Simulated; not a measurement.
## Structure search: one SnSeS candidate

Level of theory: DFT PBE, scalar-relativistic, plane waves, PAW. Cutoff 420 eV, Gaussian smearing, Γ-centred meshes. Cell and atoms relax first on a coarse mesh and then on a finer one. In between, the cell is made exact in the group found at 0.06 Å. In metals the finer mesh still leaves noise of several meV/atom or more. The steps can't lower the symmetry of their start. No spin polarisation.

The cell of SnSeS is invented: random cell by space group and Wyckoff sites (Cmmm, No. 65). The dimensions are guesses.

```cif
data_structure
_symmetry_space_group_name_H-M 'Cmmm'
_symmetry_Int_Tables_number 65
_cell_length_a 6.4406
_cell_length_b 8.2669
_cell_length_c 3.5513
_cell_angle_alpha 90.000
_cell_angle_beta 90.000
_cell_angle_gamma 90.000
_cell_volume 189.08
loop_
_atom_site_label
_atom_site_type_symbol
_atom_site_symmetry_multiplicity
_atom_site_Wyckoff_symbol
_atom_site_fract_x
_atom_site_fract_y
_atom_site_fract_z
_atom_site_occupancy
Sn1 Sn 2 d 0.00000 0.00000 0.50000 1
Se1 Se 2 c 0.50000 0.00000 0.50000 1
S1 S 2 a 0.00000 0.00000 0.00000 1
```

Formation energies are uncorrected and refer to the elements' standard structures at the same level. The references include grey tin.

**Question.** Describe the relaxed structure.

**Answer.** The symmetry goes from Cmmm (No. 65) to P4/mmm (No. 123). The volume per atom shrinks by 14.3 %, from 31.5 to 27.0 Å³. The shortest distance goes from 1.78 Å (Sn–S) to 2.50 Å (Sn–S). The energy falls by about 4.2 eV/atom (the start's value is from the coarse mesh). Conventional cell: a = 4.025 Å, c = 5.002 Å. Sn is surrounded by 2 S at 2.50 Å and 4 Se at 2.85 Å; Se is surrounded by 4 Sn at 2.85 Å; S is surrounded by 2 Sn at 2.50 Å.

```cif
data_structure
_symmetry_space_group_name_H-M 'P4/mmm'
_symmetry_Int_Tables_number 123
_cell_length_a 4.0247
_cell_length_b 4.0247
_cell_length_c 5.0024
_cell_angle_alpha 90.000
_cell_angle_beta 90.000
_cell_angle_gamma 90.000
_cell_volume 81.03
loop_
_atom_site_label
_atom_site_type_symbol
_atom_site_symmetry_multiplicity
_atom_site_Wyckoff_symbol
_atom_site_fract_x
_atom_site_fract_y
_atom_site_fract_z
_atom_site_occupancy
Sn1 Sn 1 b 0.00000 0.00000 0.50000 1
Se1 Se 1 d 0.50000 0.50000 0.50000 1
S1 S 1 a 0.00000 0.00000 0.00000 1
```

**Question.** Give its energy and gap.

**Answer.**

| Item | Value |
| --- | --- |
| Energy over the elements | +0.14 eV/atom |
| Gap on the 12×12×10 mesh of the 3-atom cell | 0 eV (a metal) |

It can't be a ground state, since the elements alone are lower.

The last run used Gaussian smearing of 0.10 eV. The reference forms of S and Se are held partly by dispersion forces, which this level lacks. Symmetry constrained the relaxation, so the result can be a saddle point. In all, the 3 runs took 73 s on 1 thread of Intel(R) Xeon(R) 6975P-C (Granite Rapids), on a shared host. Another cell of SnSeS relaxed alike, in P3m1 (a Materials Project cell), lies 0.49 eV/atom lower, so this cell isn't the stable form at this level.
